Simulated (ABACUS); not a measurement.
# FeSi2 (Linzhiite) (P4/mmm) in ABACUS: single point with PBE

Aim: the single point of FeSi2 (Linzhiite) with PBE.

All numbers are computed with ABACUS 3.10.1; they aren't measurements. Logs are shortened: lines on timing, memory, paths and dates and some standing lists are left out, and cuts for length are marked.

## Step 1: Starting point

It takes space group P4/mmm (No. 123, tetragonal). The conventional cell has a = 2.684 Å, b = 2.684 Å, c = 5.128 Å, α = 90.00°, β = 90.00°, γ = 90.00°. Fe (site symmetry 4/mmm) has 8 Si at 2.35 Å and 4 Fe at 2.68 Å as nearest neighbours. Si (site symmetry 4mm) is surrounded by 4 Fe at 2.35 Å and 5 Si at 2.36 to 2.68 Å.

## Step 2: Single point, PBE, collinear spin, ferromagnetic start

File INPUT:

```
INPUT_PARAMETERS
suffix              FeSi2
calculation         scf
basis_type          lcao
pseudo_dir          ./
orbital_dir         ./
symmetry            1
dft_functional      pbe
ecutwfc             100
pseudo_rcut         10
nspin               2
nbands              24
ks_solver           genelpa
smearing_method     fd
smearing_sigma      0.00367493
scf_thr             1e-07
scf_nmax            100
mixing_type         broyden
mixing_beta         0.4
cal_force           1
cal_stress          1
out_mul             1
out_chg             1
out_pot             2
out_elf             1
```

File STRU:

```
ATOMIC_SPECIES
Fe 55.8450 26_Fe_16_2.0_2.5_pbe_n_v1.0.upf
Si 28.0850 14_Si_4_1.9_1.9_pbe_n_v1.0.upf

NUMERICAL_ORBITAL
Fe_confined-atom_7au_4s3p3d1f.orb
Si_confined-atom_7au_3s3p2d1f.orb

LATTICE_CONSTANT
1.8897261246

LATTICE_VECTORS
2.6840000000 0.0000000000 0.0000000000
0.0000000000 2.6840000000 0.0000000000
0.0000000000 0.0000000000 5.1280000000

ATOMIC_POSITIONS
Direct

Fe
0.0
1
0.0000000000 0.0000000000 0.0000000000 1 1 1 mag 3

Si
0.0
2
0.5000000000 0.5000000000 0.7300000000 1 1 1 mag 0
0.5000000000 0.5000000000 0.2700000000 1 1 1 mag 0
```

File KPT:

```
K_POINTS
0
Gamma
9 9 5 0 0 0
```

Potentials or basis: SPMS ONCV 1.0 PBE, TZDP LCAO (the cutoffs set its grid).

Command:

```
$ OMP_NUM_THREADS=1 mpirun -np 4 abacus > log
```

running log:

```text
ABACUS v3.10.1

               Atomic-orbital Based Ab-initio Computation at UStc

 ------------------------------------------------------------------------------------

 READING GENERAL INFORMATION
                           global_out_dir = OUT.FeSi2/
                           global_in_card = INPUT
                               pseudo_dir = ./
                              orbital_dir = ./
                                    DSIZE = 4
                                    GSIZE = 1

 READING UNITCELL INFORMATION
                                    ntype = 2
                  lattice constant (Bohr) = 1.88973
              lattice constant (Angstrom) = 1

 READING ATOM TYPE 1
                               atom label = Fe
                      L=0, number of zeta = 4
                      L=1, number of zeta = 3
                      L=2, number of zeta = 3
                      L=3, number of zeta = 1
             number of atom for this type = 1
               magnetization of element 1 = 3

 READING ATOM TYPE 2
                               atom label = Si
                      L=0, number of zeta = 3
                      L=1, number of zeta = 3
                      L=2, number of zeta = 2
                      L=3, number of zeta = 1
             number of atom for this type = 2
               magnetization of element 2 = 0

                        TOTAL ATOM NUMBER = 3
DIRECT COORDINATES
    atom                   x                   y                   z     mag                  vx                  vy                  vz
taud_Fe1            0.0000000000        0.0000000000        0.0000000000  3.0000        0.0000000000        0.0000000000        0.0000000000
taud_Si1            0.5000000000        0.5000000000        0.7300000000  0.0000        0.0000000000        0.0000000000        0.0000000000
taud_Si2            0.5000000000        0.5000000000        0.2700000000  0.0000        0.0000000000        0.0000000000        0.0000000000

                          Volume (Bohr^3) = 249.293
                             Volume (A^3) = 36.9413

 Lattice vectors: (Cartesian coordinate: in unit of a_0)
               +2.684                  +0                  +0
                   +0              +2.684                  +0
                   +0                  +0              +5.128
 Reciprocal vectors: (Cartesian coordinate: in unit of 2 pi/a_0)
            +0.372578                  -0                  +0
                   -0           +0.372578                  -0
                   +0                  -0           +0.195008
 The esolver type has been set to : ksdft_lcao

                PAO radial cut off (Bohr) = 10

 Read in pseudopotential file is 26_Fe_16_2.0_2.5_pbe_n_v1.0.upf
                     pseudopotential type = NC
          exchange-correlation functional = PBE
                 nonlocal core correction = 1
                        valence electrons = 16
                                     lmax = 2
                           number of zeta = 4
                     number of projectors = 6
                           L of projector = 0
                           L of projector = 0
                           L of projector = 1
                           L of projector = 1
                           L of projector = 2
                           L of projector = 2
                PAO radial cut off (Bohr) = 10

 Read in pseudopotential file is 14_Si_4_1.9_1.9_pbe_n_v1.0.upf
                     pseudopotential type = NC
          exchange-correlation functional = PBE
                 nonlocal core correction = 1
                        valence electrons = 4
                                     lmax = 2
                           number of zeta = 2
                     number of projectors = 6
                           L of projector = 0
                           L of projector = 0
                           L of projector = 1
                           L of projector = 1
                           L of projector = 2
                           L of projector = 2
     initial pseudo atomic orbital number = 18
 The readin total magnetization is 3

 SETUP THE ELECTRONS NUMBER
            electron number of element Fe = 16
      total electron number of element Fe = 16
            electron number of element Si = 4
      total electron number of element Si = 8
            AUTOSET number of electrons:  = 24
                           occupied bands = 12
                                   NLOCAL = 93
                                   NBANDS = 24
                                   NBANDS = 24
                                   NLOCAL = 93

[... 76 lines left out ...]
                     BRAVAIS LATTICE NAME = 05. Tetrogonal P (simple)
                                    ibrav = 5
                       right hand lattice = 1
(for k-lattice: )
                             BRAVAIS TYPE = 5
                     BRAVAIS LATTICE NAME = 05. Tetrogonal P (simple)
                                    ibrav = 5
                       right hand lattice = 1
                        ROTATION MATRICES = 16
                               nkstot_ibz = 45
K-POINTS REDUCTION ACCORDING TO SYMMETRY
     IBZ    DIRECT_X    DIRECT_Y    DIRECT_Z  WEIGHT  ibz2bz
       1  0.00000000  0.00000000  0.00000000  0.0025       0
       2  0.11111111  0.00000000  0.00000000  0.0099       1
       3  0.22222222  0.00000000  0.00000000  0.0099       2
       4  0.33333333  0.00000000  0.00000000  0.0099       3
       5  0.44444444  0.00000000  0.00000000  0.0099       4
       6  0.11111111  0.11111111  0.00000000  0.0099      10
[... 22 lines left out ...]
      29  0.44444444  0.33333333  0.20000000  0.0395     112
      30  0.44444444  0.44444444  0.20000000  0.0198     121
[... 15 further k points ...]

                               nkstot now = 45
[... K-POINTS DIRECT COORDINATES: 45 rows ...]

           k-point number in this process = 45
       minimum distributed K point number = 45
[... stars of the k points ...]
                             nks(nspin=2) = 90
                          nkstot(nspin=2) = 90

[... K-POINTS CARTESIAN COORDINATES: 90 rows ...]

[... K-POINTS DIRECT COORDINATES: 90 rows ...]

 SETUP PLANE WAVES FOR WAVE FUNCTIONS
     energy cutoff for wavefunc (unit:Ry) = 100
              fft grid for wave functions = [ 36, 36, 64 ]
                    number of plane waves = 5345
                         number of sticks = 241

 PARALLEL PW FOR WAVE FUNCTIONS
     PROC   COLUMNS(POT)             PW
        1             60           1336
        2             61           1339
        3             60           1336
        4             60           1334
 --------------- sum -------------------
        4            241           5345

 SET NONLOCAL PSEUDOPOTENTIAL PROJECTORS
 SET NONLOCAL PSEUDOPOTENTIAL PROJECTORS
 max number of nonlocal projetors among all species is 6

 -------------------------------------------
 SELF-CONSISTENT
 -------------------------------------------

 SETUP SEARCHING RADIUS FOR PROGRAM TO SEARCH ADJACENT ATOMS
                  longest orb rcut (Bohr) = 7
   longest nonlocal projector rcut (Bohr) = 2.54
                     search radius (Bohr) = 19.1
              searching radius is (Bohr)) = 19.1
         searching radius unit is (Bohr)) = 1.89
                         PeriodicBoundary = 1
                        Radius(unit:lat0) = 10.1
                                   glayer = [ 5, 5, 3 ]
                             glayer_minus = [ 4, 4, 2 ]

Find the coordinate range of the input atom(unit:lat0).
                                  min_tau = [ -10.7, -10.7, -10.3 ]
                                  max_tau = [ 12.1, 12.1, 14 ]
                                BoxNumber = [ 9, 9, 5 ]

 SETUP EXTENDED REAL SPACE GRID FOR GRID INTEGRATION
                          real space grid = [ 36, 36, 64 ]
                 big cell numbers in grid = [ 9, 9, 16 ]
             meshcell numbers in big cell = [ 4, 4, 4 ]
                        extended fft grid = [ 13, 13, 12 ]
                dimension of extened grid = [ 36, 36, 41 ]
                            UnitCellTotal = 75
              Atom number in sub-FFT-grid = 3
    Local orbitals number in sub-FFT-grid = 93
                                ParaV.nnr = 175563

                                 init_chg = atomic

 LCAO ALGORITHM --------------- ION=   1  ELEC=   1--------------------------------
          total magnetism (Bohr mag/cell) = 0.918488
       absolute magnetism (Bohr mag/cell) = 1.2061
                        nelec for spin up = 12.4592
                      nelec for spin down = 11.5408
[... 316 lines left out ...]
 Density error is 9.08434905503e-08
----------------------------------------------------------
     Energy           Rydberg                 eV
----------------------------------------------------------
 E_KohnSham     -251.1763731131      -3417.4298773122
 E_KS(sigma->0) -251.1759804100      -3417.4245343119
 E_Harris       -251.1763815752      -3417.4299924448
 E_band         -15.6375812477       -212.7602079071
 E_one_elec     -173.5483506944      -2361.2464479459
 E_Hartree      98.8305468642        1344.6585738092
 E_xc           -37.6846844150       -512.7264353756
 E_Ewald        -138.7730994617      -1888.1048817994
 E_entropy(-TS) -0.0007854063        -0.0106860005
 E_descf        0.0000000000         0.0000000000
 E_exx          0.0000000000         0.0000000000
 E_Fermi        1.0856612680         14.7711793421
----------------------------------------------------------

 charge density convergence is achieved
 final etot is -3417.4298773 eV
 EFERMI = 14.771179342 eV
The vacuum level is 15.219048879 eV

 STATE ENERGY(eV) AND OCCUPATIONS    NSPIN == 2
SPIN UP :
 1/45 kpoint (Cartesian) = 0.0000 0.0000 0.0000 (1037 pws)
       1       -72.3076     0.00246914
       2       -38.4303     0.00246914
       3       -38.4303     0.00246914
       4       -38.2761     0.00246914
       5       0.859811     0.00246914
       6        5.61262     0.00246914
[... 146 lines left out ...]
      23        30.3338        0.00000
      24        32.5727        0.00000

[... levels at 84 further k points ...]

-------------------------------------------------
 Total Magnetism (uB)
-------------------------------------------------
                        Fe1        -0.0000032400
                        Si1         0.0000001547
                        Si2         0.0000001547
-------------------------------------------------

 correction force for each atom along direction 1 is 1.02927e-14
 correction force for each atom along direction 2 is 5.63641e-16
 correction force for each atom along direction 3 is -8.22259e-16
------------------------------------------------------------------------------------------
 TOTAL-FORCE (eV/Angstrom)
------------------------------------------------------------------------------------------
                       Fe1         0.0000000000         0.0000000000         0.0000000000
                       Si1         0.0000000000         0.0000000000        -0.5528471051
                       Si2         0.0000000000         0.0000000000         0.5528471051
------------------------------------------------------------------------------------------

----------------------------------------------------------------
 TOTAL-STRESS (KBAR)
----------------------------------------------------------------
        40.7167974368         0.0000000000         0.0000000000
         0.0000000000        40.7167974368        -0.0000000000
         0.0000000000        -0.0000000000        29.8654637713
----------------------------------------------------------------
 TOTAL-PRESSURE: 37.099686 KBAR

 --------------------------------------------
 !FINAL_ETOT_IS -3417.4298773122113744 eV
 --------------------------------------------
```

Run time: 30 s. Hardware: 4 MPI ranks of AMD EPYC 9R45 (Zen 5), shared host; peak memory 0.68 GiB.

What came out:

```yaml
Free_energy: -3417.4299 eV
Pressure: 3.7 GPa
Largest_force: 0.553 eV/Å
Band_gap_on_the_k_mesh: none (metal or under the smearing width)
Net_moment: 0.00 μB per cell
Absolute_moment: 0.00 μB per cell
Mulliken_charges: Fe -1.32; Si +0.66 e
```

Forces on the atoms (eV/Å):
```
Fe   0.000  0.000  0.000
Si   0.000  0.000 -0.553
Si   0.000  0.000  0.553
```

Caveat: the atomic orbitals were generated for these runs and aren't a published set; Mulliken charges move with the basis; the starting moments collapsed, and a magnetic state may lie lower; the basis of atomic orbitals isn't converged, which shifts pressures, moduli and gaps.
